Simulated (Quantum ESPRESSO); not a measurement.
## HgS under changes of volume

One of the cells (25.047 Å³/atom); the others are scaled copies at fixed shape and fractional positions:

```xyz
2
Lattice="0.0000 2.9259 2.9259 2.9259 0.0000 2.9259 2.9259 2.9259 0.0000" Properties=species:S:1:pos:R:3 pbc="T T T"
Hg    0.0000    0.0000    0.0000
S     4.3888    4.3888    4.3888
```

Measurements of this composition are mostly on another form, of space group No. 152.

```yaml
Program: Quantum ESPRESSO 7.5
Functional: B86bPBE
Potentials_or_basis: PseudoDojo 0.4.1 SR PBE standard
Cutoff: 898 eV
Density_cutoff: 3592 eV
k_mesh: 8 × 8 × 8
Occupations: fermi-dirac, width 0.05 eV
Spin: no spin polarisation
```

```csv
volume (Å³/atom),energy over the lowest point (meV/atom),pressure (GPa)
23.544,93.70,9.8
24.045,65.92,7.9
24.546,?,?
25.047,26.53,4.7
25.548,13.82,3.4
26.049,5.11,2.2
26.550,0.00,1.1
```

Problem. What does the run at 24.546 Å³/atom give?

Solution. Energy over the lowest point 43.73 meV/atom; pressure 6.3 GPa.

Worked out: A Birch-Murnaghan fit of order 3 (a polynomial in V^(-2/3)) to the other rows has its minimum at 27.12 Å³/atom, just outside them, with B0 = V·E''(V) = 49 GPa and B' = 4.9. It gives 43.73 meV/atom at 24.546 Å³/atom, against the run's 43.73, and -dE/dV = 6.3 GPa, against 6.3.

Energies are extrapolated to zero smearing.

Caveats: the potentials were made for another functional, which shifts forces and pressure.

Run times: 7 timed runs behind this (B86bPBE single point; inputs of 2 atoms) took 17 to 27 s of wall time each (median 26 s), on one thread of AMD EPYC 7B13 (Zen 3). Launch command: `OMP_NUM_THREADS=1 pw.x -in pw.in > pw.out`. The hosts were shared with other jobs.
